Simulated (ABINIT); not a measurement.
# InP (F-43m) in ABINIT: further runs

Aim: see how the results for InP move with the level of theory and the settings. Levels: PBE+D3, revPBE, LDA, PBE. Tasks: equation of state, band structure.

Everything below comes from runs of ABINIT 10.8.3 (patched build). Logs are shortened: lines on timing, memory, paths and dates and some standing lists are left out, and cuts for length are marked. The log counts tension as positive stress, the text compression.

**Measured values to compare with.**

A printed reference work, data compilation reports, for a bulk crystal of InP: bulk modulus 71 GPa; band gap 1.4236 eV (direct) at 1.6 K.

How close the calculation comes is told below.

**1. The crystal as given**

The structure is cubic, space group F-43m (No. 216). Conventional cell: a = 5.861 Å, b = 5.861 Å, c = 5.861 Å, α = 90.00°, β = 90.00°, γ = 90.00°. Around In (site symmetry -43m) lie 4 P at 2.54 Å. Around P (site symmetry -43m) lie 4 In at 2.54 Å.

**2. Equation of state, PBE+D3**

File run.abi:

```
# Datasets: one volume each
ndtset 7
getwfk -1
scalecart1 3*0.9795861087
scalecart2 3*0.9864848297
scalecart3 3*0.9932883884
scalecart4 3*1.0000000000
scalecart5 3*1.0066227096
scalecart6 3*1.0131594038
scalecart7 3*1.0196128224

# Pseudopotentials
pp_dirpath "./"
pseudos "In.GGA_PBE-JTH.xml, P.GGA_PBE-JTH.xml"

# Structure
acell 3*1.0 Angstrom
rprim
     0.0000000000     2.9305000000     2.9305000000
     2.9305000000     0.0000000000     2.9305000000
     2.9305000000     2.9305000000     0.0000000000
ntypat 2
znucl 49 15
natom 2
typat 1 2
xred
     0.0000000000     0.0000000000     0.0000000000
     0.7500000000     0.7500000000     0.7500000000

# Plane-wave basis
ecut 544.227725 eV
pawecutdg 40.0

# k points
kptopt 1
ngkpt 8 8 8
nshiftk 1
shiftk 0.0 0.0 0.0

# Exchange and correlation
ixc 11
vdw_xc 6

# Bands and occupations
nband 13
occopt 3
tsmear 0.05 eV

# SCF cycle
nstep 100
tolvrs 1.0e-9

# Output
iomode 3
prtwf 1
prtden 0
prteig 0
prtebands 0
enunit 1
```

Potentials or basis: JTH PAW PBE v2.0.

Started as:

```
> abinit run.abi > log 2>&1
```

run.abo:

```text
.Version 10.8.3 of ABINIT
 DATASET    1 : space group F-4 3 m (#216); Bravais cF (face-center cubic)
================================================================================
 Values of the parameters that define the memory need for DATASET  1.
     intxc =       0    ionmov =       0      iscf =      17    lmnmax =      18
     lnmax =       6     mgfft =      32  mpssoang =       3    mqgrid =    3001
     natom =       2  nloc_mem =       2    nspden =       1   nspinor =       1
    nsppol =       1      nsym =      24    n1xccc =       1    ntypat =       2
    occopt =       3   xclevel =       2
       mpw =        1384          nfft =       32768          nkpt =          29
 PAW method is used; the additional fine FFT grid is defined by:
   mgfftf=        45    nfftf =     91125
================================================================================
================================================================================
[... 71 lines left out ...]
 DATASET    7 : space group F-4 3 m (#216); Bravais cF (face-center cubic)
================================================================================
 Values of the parameters that define the memory need for DATASET  7.
     intxc =       0    ionmov =       0      iscf =      17    lmnmax =      18
     lnmax =       6     mgfft =      36  mpssoang =       3    mqgrid =    3001
     natom =       2  nloc_mem =       2    nspden =       1   nspinor =       1
    nsppol =       1      nsym =      24    n1xccc =       1    ntypat =       2
    occopt =       3   xclevel =       2
       mpw =        1556          nfft =       46656          nkpt =          29
 PAW method is used; the additional fine FFT grid is defined by:
   mgfftf=        48    nfftf =    110592
================================================================================
================================================================================

--------------------------------------------------------------------------------
------------- Echo of variables that govern the present computation ------------
--------------------------------------------------------------------------------
 -outvars: echo values of preprocessed input variables --------
            acell      1.8897261259E+00  1.8897261259E+00  1.8897261259E+00 Bohr
              amu      1.14820000E+02  3.09737620E+01
             ecut      2.00000000E+01 Hartree
           enunit           1
           getwfk          -1
              ixc          11
           jdtset        1    2    3    4    5    6    7
         kptrlatt        8    0    0      0    8    0      0    0    8
          kptrlen1     6.13745323E+01
          kptrlen2     6.18067616E+01
          kptrlen3     6.22330286E+01
          kptrlen4     6.26535348E+01
          kptrlen5     6.30684709E+01
          kptrlen6     6.34780179E+01
          kptrlen7     6.38823474E+01
            natom           2
            nband          13
           ndtset           7
            ngfft1         32      32      32
            ngfft2         32      32      32
            ngfft3         32      32      32
            ngfft4         32      32      32
            ngfft5         32      32      32
            ngfft6         32      32      32
            ngfft7         36      36      36
          ngfftdg1         45      45      45
          ngfftdg2         45      45      45
          ngfftdg3         48      48      48
          ngfftdg4         48      48      48
          ngfftdg5         48      48      48
          ngfftdg6         48      48      48
          ngfftdg7         48      48      48
             nkpt          29
            nstep         100
             nsym          24
           ntypat           2
           occopt           3
        pawecutdg      4.00000000E+01 Hartree
         pawxcdev           0
           prtden           0
        prtebands           0
           prteig           0
            rprim1     0.0000000000E+00  2.8706770915E+00  2.8706770915E+00
                       2.8706770915E+00  0.0000000000E+00  2.8706770915E+00
                       2.8706770915E+00  2.8706770915E+00  0.0000000000E+00
            rprim2     0.0000000000E+00  2.8908937934E+00  2.8908937934E+00
                       2.8908937934E+00  0.0000000000E+00  2.8908937934E+00
                       2.8908937934E+00  2.8908937934E+00  0.0000000000E+00
            rprim3     0.0000000000E+00  2.9108316222E+00  2.9108316222E+00
[... 17 lines left out ...]
            typat      1  2
           useylm           1
           vdw_xc           6
           xangst1     0.0000000000E+00  0.0000000000E+00  0.0000000000E+00
                       4.3060156373E+00  4.3060156373E+00  4.3060156373E+00
           xangst2     0.0000000000E+00  0.0000000000E+00  0.0000000000E+00
                       4.3363406902E+00  4.3363406902E+00  4.3363406902E+00
           xangst3     0.0000000000E+00  0.0000000000E+00  0.0000000000E+00
                       4.3662474333E+00  4.3662474333E+00  4.3662474333E+00
           xangst4     0.0000000000E+00  0.0000000000E+00  0.0000000000E+00
                       4.3957500000E+00  4.3957500000E+00  4.3957500000E+00
           xangst5     0.0000000000E+00  0.0000000000E+00  0.0000000000E+00
                       4.4248617757E+00  4.4248617757E+00  4.4248617757E+00
           xangst6     0.0000000000E+00  0.0000000000E+00  0.0000000000E+00
                       4.4535954493E+00  4.4535954493E+00  4.4535954493E+00
           xangst7     0.0000000000E+00  0.0000000000E+00  0.0000000000E+00
                       4.4819630641E+00  4.4819630641E+00  4.4819630641E+00
            xcart1     0.0000000000E+00  0.0000000000E+00  0.0000000000E+00
                       8.1371902484E+00  8.1371902484E+00  8.1371902484E+00
            xcart2     0.0000000000E+00  0.0000000000E+00  0.0000000000E+00
                       8.1944962930E+00  8.1944962930E+00  8.1944962930E+00
            xcart3     0.0000000000E+00  0.0000000000E+00  0.0000000000E+00
                       8.2510118469E+00  8.2510118469E+00  8.2510118469E+00
            xcart4     0.0000000000E+00  0.0000000000E+00  0.0000000000E+00
                       8.3067636180E+00  8.3067636180E+00  8.3067636180E+00
            xcart5     0.0000000000E+00  0.0000000000E+00  0.0000000000E+00
                       8.3617769011E+00  8.3617769011E+00  8.3617769011E+00
            xcart6     0.0000000000E+00  0.0000000000E+00  0.0000000000E+00
                       8.4160756747E+00  8.4160756747E+00  8.4160756747E+00
            xcart7     0.0000000000E+00  0.0000000000E+00  0.0000000000E+00
                       8.4696826975E+00  8.4696826975E+00  8.4696826975E+00
             xred      0.0000000000E+00  0.0000000000E+00  0.0000000000E+00
                       7.5000000000E-01  7.5000000000E-01  7.5000000000E-01
            znucl       49.00000   15.00000

================================================================================

 chkinp: Checking input parameters for consistency, jdtset=   1.

 chkinp: Checking input parameters for consistency, jdtset=   2.
[... 40 lines left out ...]
 getcut: wavevector=  0.0000  0.0000  0.0000  ngfft=  45  45  45
         ecut(hartree)=     40.000   => boxcut(ratio)=   2.01446

--- Pseudopotential description ------------------------------------------------
- pspini: atom type   1  psp file is ./In.GGA_PBE-JTH.xml
 Pseudopotential format is: paw10
 basis_size (lnmax)=  6 (lmn_size= 18), orbitals=   0   0   1   1   2   2
 Spheres core radius: rc_sph= 2.50644782
 Shapefunction is BESSEL type: shapef(r,l)=aa(1,l)*jl(q(1,l)*r)+aa(2,l)*jl(q(2,l)*r)
 Radius for shape functions =  1.40569481
 Compensation charge density is not taken into account in XC energy/potential

- pspini: atom type   2  psp file is ./P.GGA_PBE-JTH.xml
 Pseudopotential format is: paw10
 basis_size (lnmax)=  4 (lmn_size=  8), orbitals=   0   0   1   1
 Spheres core radius: rc_sph= 1.60765221
 Shapefunction is SIN type: shapef(r)=[sin(pi*r/rshp)/(pi*r/rshp)]**2
 Radius for shape functions =  1.60765221
 Compensation charge density is not taken into account in XC energy/potential

   4.69646342E+02                                ecore*ucvol(ha*bohr**3)
--------------------------------------------------------------------------------

[... 1082 lines left out ...]
 getcut: wavevector=  0.0000  0.0000  0.0000  ngfft=  36  36  36
         ecut(hartree)=     20.000   => boxcut(ratio)=   2.23940

 getcut : COMMENT -
  Note that boxcut > 2.2 ; recall that boxcut=Gcut(box)/Gcut(sphere) = 2
  is sufficient for exact treatment of convolution.
  Such a large boxcut is a waste : you could raise ecut
  e.g. ecut=   25.074542 Hartrees makes boxcut=2

 Fine grid specifications (used for densities):

 getcut: wavevector=  0.0000  0.0000  0.0000  ngfft=  48  48  48
         ecut(hartree)=     40.000   => boxcut(ratio)=   2.11133
--------------------------------------------------------------------------------
[... 143 lines left out ...]
-Cartesian components of stress tensor (GPa)         [Pressure= -2.0988E+00 GPa]
- sigma(1 1)=  2.09876733E+00  sigma(3 2)=  0.00000000E+00
- sigma(2 2)=  2.09876733E+00  sigma(3 1)=  0.00000000E+00
- sigma(3 3)=  2.09876733E+00  sigma(2 1)=  0.00000000E+00

== END DATASET(S) ==============================================================
================================================================================

 -outvars: echo values of variables after computation  --------
            acell      1.8897261259E+00  1.8897261259E+00  1.8897261259E+00 Bohr
           etotal1    -6.4732878130E+01
           etotal2    -6.4734289617E+01
           etotal3    -6.4735282297E+01
           etotal4    -6.4735909603E+01
           etotal5    -6.4736223299E+01
           etotal6    -6.4736229295E+01
           etotal7    -6.4735976788E+01
            fcart1     1.7372565947E-28  1.2408975677E-28 -2.2336156218E-28
                      -1.7372565947E-28 -1.2408975677E-28  2.2336156218E-28
            fcart2     1.8483295176E-29  1.0781922186E-29 -4.3127688744E-29
                      -1.8483295176E-29 -1.0781922186E-29  4.3127688744E-29
            fcart3    -1.5929053626E-47 -1.5297244408E-30  1.5929053626E-47
                       1.5929053626E-47  1.5297244408E-30 -1.5929053626E-47
            fcart4    -3.0389150490E-30  5.3181013357E-30 -3.0389150490E-30
                       3.0389150490E-30 -5.3181013357E-30  3.0389150490E-30
            fcart5    -4.5283824118E-30 -9.8114952256E-30  1.9622990451E-29
                       4.5283824118E-30  9.8114952256E-30 -1.9622990451E-29
[... 38 lines left out ...]
                       0.0000000000E+00  0.0000000000E+00  0.0000000000E+00
           xangst1     0.0000000000E+00  0.0000000000E+00  0.0000000000E+00
                       4.3060156373E+00  4.3060156373E+00  4.3060156373E+00
           xangst2     0.0000000000E+00  0.0000000000E+00  0.0000000000E+00
                       4.3363406902E+00  4.3363406902E+00  4.3363406902E+00
           xangst3     0.0000000000E+00  0.0000000000E+00  0.0000000000E+00
                       4.3662474333E+00  4.3662474333E+00  4.3662474333E+00
           xangst4     0.0000000000E+00  0.0000000000E+00  0.0000000000E+00
                       4.3957500000E+00  4.3957500000E+00  4.3957500000E+00
           xangst5     0.0000000000E+00  0.0000000000E+00  0.0000000000E+00
                       4.4248617757E+00  4.4248617757E+00  4.4248617757E+00
           xangst6     0.0000000000E+00  0.0000000000E+00  0.0000000000E+00
                       4.4535954493E+00  4.4535954493E+00  4.4535954493E+00
           xangst7     0.0000000000E+00  0.0000000000E+00  0.0000000000E+00
                       4.4819630641E+00  4.4819630641E+00  4.4819630641E+00
             xred      0.0000000000E+00  0.0000000000E+00  0.0000000000E+00
                       7.5000000000E-01  7.5000000000E-01  7.5000000000E-01
 Calculation completed.
```

Run time: 1.7 min. Hardware: 1 thread of Arm Neoverse V1, shared host; peak memory 0.15 GiB.

Results:

| Property | Result |
| --- | --- |
| Equilibrium volume | 25.94 Å³/atom |
| Bulk modulus | 62 GPa |
| Pressure derivative of the bulk modulus | 4.7 (rough: it moves with the points fitted) |

Energy against volume, from the lowest point:
```tsv
volume (Å³/atom)	energy (meV/atom)
23.657	45.59
24.160	26.39
24.663	12.88
25.167	4.35
25.670	0.08
26.173	0.00
26.677	3.44
```

Caveat: the cutoff is too short for stress, so the log's stress isn't used; pressures at fixed basis lie under the slope of the energies.

**3. Equation of state, revPBE**

Changes to run.abi since step 2:

```diff
@@ -16,7 +16,7 @@
 # Structure
-acell 3*1.0 Angstrom
+acell 7.83169184 7.83169184 7.83169184
 rprim
-     0.0000000000     2.9305000000     2.9305000000
-     2.9305000000     0.0000000000     2.9305000000
-     2.9305000000     2.9305000000     0.0000000000
+     0.0000000000     0.7071067812     0.7071067812
+     0.7071067812     0.0000000000     0.7071067812
+     0.7071067812     0.7071067812     0.0000000000
 ntypat 2
@@ -30,3 +30,3 @@
 # Plane-wave basis
-ecut 544.227725 eV
+ecut 20.0
 pawecutdg 40.0
@@ -40,4 +40,3 @@
 # Exchange and correlation
-ixc 11
-vdw_xc 6
+ixc 14
 
@@ -46,3 +45,3 @@
 occopt 3
-tsmear 0.05 eV
+tsmear 0.00183747
```

Potentials or basis: JTH PAW PBE v2.0.

Started as:

```
> abinit run.abi > log 2>&1
```

run.abo:

```text
.Version 10.8.3 of ABINIT
 DATASET    1 : space group F-4 3 m (#216); Bravais cF (face-center cubic)
================================================================================
 Values of the parameters that define the memory need for DATASET  1.
     intxc =       0    ionmov =       0      iscf =      17    lmnmax =      18
     lnmax =       6     mgfft =      32  mpssoang =       3    mqgrid =    3001
     natom =       2  nloc_mem =       2    nspden =       1   nspinor =       1
    nsppol =       1      nsym =      24    n1xccc =       1    ntypat =       2
    occopt =       3   xclevel =       2
       mpw =        1384          nfft =       32768          nkpt =          29
 PAW method is used; the additional fine FFT grid is defined by:
   mgfftf=        45    nfftf =     91125
================================================================================
================================================================================
[... 71 lines left out ...]
 DATASET    7 : space group F-4 3 m (#216); Bravais cF (face-center cubic)
================================================================================
 Values of the parameters that define the memory need for DATASET  7.
     intxc =       0    ionmov =       0      iscf =      17    lmnmax =      18
     lnmax =       6     mgfft =      36  mpssoang =       3    mqgrid =    3001
     natom =       2  nloc_mem =       2    nspden =       1   nspinor =       1
    nsppol =       1      nsym =      24    n1xccc =       1    ntypat =       2
    occopt =       3   xclevel =       2
       mpw =        1556          nfft =       46656          nkpt =          29
 PAW method is used; the additional fine FFT grid is defined by:
   mgfftf=        48    nfftf =    110592
================================================================================
================================================================================

--------------------------------------------------------------------------------
------------- Echo of variables that govern the present computation ------------
--------------------------------------------------------------------------------
 -outvars: echo values of preprocessed input variables --------
            acell      7.8316918400E+00  7.8316918400E+00  7.8316918400E+00 Bohr
[... 1238 lines left out ...]
         ecut(hartree)=     20.000   => boxcut(ratio)=   2.23940

 getcut : COMMENT -
  Note that boxcut > 2.2 ; recall that boxcut=Gcut(box)/Gcut(sphere) = 2
  is sufficient for exact treatment of convolution.
  Such a large boxcut is a waste : you could raise ecut
  e.g. ecut=   25.074542 Hartrees makes boxcut=2

 Fine grid specifications (used for densities):

 getcut: wavevector=  0.0000  0.0000  0.0000  ngfft=  48  48  48
         ecut(hartree)=     40.000   => boxcut(ratio)=   2.11133
--------------------------------------------------------------------------------
[... 141 lines left out ...]
-Cartesian components of stress tensor (GPa)         [Pressure=  2.7467E-01 GPa]
- sigma(1 1)= -2.74667299E-01  sigma(3 2)=  0.00000000E+00
- sigma(2 2)= -2.74667299E-01  sigma(3 1)=  0.00000000E+00
- sigma(3 3)= -2.74667299E-01  sigma(2 1)=  0.00000000E+00

== END DATASET(S) ==============================================================
================================================================================

 -outvars: echo values of variables after computation  --------
            acell      7.8316918400E+00  7.8316918400E+00  7.8316918400E+00 Bohr
           etotal1    -6.4654696345E+01
           etotal2    -6.4656797839E+01
           etotal3    -6.4658451665E+01
           etotal4    -6.4659712343E+01
           etotal5    -6.4660634409E+01
           etotal6    -6.4661223940E+01
           etotal7    -6.4661532343E+01
            fcart1     2.7299746506E-28  2.2336156233E-28 -3.2263336780E-28
                      -2.7299746506E-28 -2.2336156233E-28  3.2263336780E-28
            fcart2     3.0805491980E-29  2.2333981686E-29 -8.0094279149E-29
                      -3.0805491980E-29 -2.2333981686E-29  8.0094279149E-29
            fcart3    -6.1188977672E-30  6.8837599881E-30 -6.1188977672E-30
                       6.1188977672E-30 -6.8837599881E-30  6.1188977672E-30
            fcart4     2.4311320408E-29 -4.5583725765E-30 -2.4311320408E-29
                      -2.4311320408E-29  4.5583725765E-30  2.4311320408E-29
            fcart5    -6.0378432197E-30  1.5094608049E-30  6.0378432197E-30
                       6.0378432197E-30 -1.5094608049E-30 -6.0378432197E-30
[... 38 lines left out ...]
                       0.0000000000E+00  0.0000000000E+00  0.0000000000E+00
           xangst1     0.0000000000E+00  0.0000000000E+00  0.0000000000E+00
                       4.3060156345E+00  4.3060156345E+00  4.3060156345E+00
           xangst2     0.0000000000E+00  0.0000000000E+00  0.0000000000E+00
                       4.3363406873E+00  4.3363406873E+00  4.3363406873E+00
           xangst3     0.0000000000E+00  0.0000000000E+00  0.0000000000E+00
                       4.3662474304E+00  4.3662474304E+00  4.3662474304E+00
           xangst4     0.0000000000E+00  0.0000000000E+00  0.0000000000E+00
                       4.3957499971E+00  4.3957499971E+00  4.3957499971E+00
           xangst5     0.0000000000E+00  0.0000000000E+00  0.0000000000E+00
                       4.4248617728E+00  4.4248617728E+00  4.4248617728E+00
           xangst6     0.0000000000E+00  0.0000000000E+00  0.0000000000E+00
                       4.4535954463E+00  4.4535954463E+00  4.4535954463E+00
           xangst7     0.0000000000E+00  0.0000000000E+00  0.0000000000E+00
                       4.4819630611E+00  4.4819630611E+00  4.4819630611E+00
             xred      0.0000000000E+00  0.0000000000E+00  0.0000000000E+00
                       7.5000000000E-01  7.5000000000E-01  7.5000000000E-01
 Calculation completed.
```

Run time: 1.7 min. Hardware: 1 thread of Arm Neoverse V1, shared host; peak memory 0.15 GiB.

Results:

- Equilibrium volume: 27.03 Å³/atom (rough: see the caveat)
- Bulk modulus: 55 GPa (rough)

Energy against volume, from the lowest point:
```tsv
volume (Å³/atom)	energy (meV/atom)
23.657	93.01
24.160	64.42
24.663	41.91
25.167	24.76
25.670	12.22
26.173	4.20
26.677	0.00
```

Caveat: the cutoff is too short for stress, so the log's stress isn't used; pressures at fixed basis lie under the slope of the energies; the minimum lies near or beyond the end of the volumes run; the PAW data sets were made with another functional, which shifts forces and pressure a little.

[end of part 1 of 2]
